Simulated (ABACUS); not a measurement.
# CaGe2 under changes of volume

One of the cells (23.940 Å³/atom); the others are scaled copies at fixed shape and fractional positions:

```
CELL_PARAMETERS angstrom
1.98769 1.14759 5.24761
-1.98769 1.14759 5.24761
0.00000 -2.29518 5.24761
ATOMIC_POSITIONS crystal
Ge 0.20148 0.20148 0.20148
Ge 0.79852 0.79852 0.79852
Ca 0.00000 0.00000 0.00000
```

The cell comes from a database or a generator and needn't be the stable form of this composition.

| Item | Value |
| --- | --- |
| Program | ABACUS 3.10.1 |
| Functional | PBE |
| Potentials or basis | PseudoDojo NC SR 0.4.1 PBE standard |
| Cutoff | 1075 eV |
| Density cutoff | 4299 eV |
| Basis | plane waves |
| k mesh | 8 × 8 × 8 |
| Occupations | fermi-dirac, width 0.05 eV |
| Spin | no spin polarisation |

```csv
volume (Å³/atom),energy over the lowest point (meV/atom),pressure (GPa),largest force (eV/Å)
22.504,31.87,5.5,0.372
22.983,17.87,3.9,0.298
23.461,8.18,2.6,0.230
23.940,2.36,1.3,0.167
24.419,0.00,0.2,0.108
24.898,0.67,-0.7,0.049
25.377,?,?,?
```

Q: What does the run at 25.377 Å³/atom give?

A: Energy over the lowest point 4.03 meV/atom; pressure -1.6 GPa; largest force 0.008 eV/Å.

Worked out: A Birch-Murnaghan fit of order 3 (a polynomial in V^(-2/3)) to the other rows has its minimum at 24.54 Å³/atom with B0 = V·E''(V) = 51 GPa and B' = 4.9 at fixed shape and positions, which overstates the stiffness. It gives 4.10 meV/atom at 25.377 Å³/atom, against the run's 4.03, and -dE/dV = -1.6 GPa, against -1.6.

Energies are extrapolated to zero smearing.

Run times: 7 timed runs behind this (PBE equation of state; inputs of 3 atoms) took 33 to 57 s of wall time each (median 54 s), on 4 MPI ranks of AMD EPYC 9R45 (Zen 5). Launch command: `OMP_NUM_THREADS=1 mpirun -np 4 abacus > log`. The hosts were shared, so the times are rough.
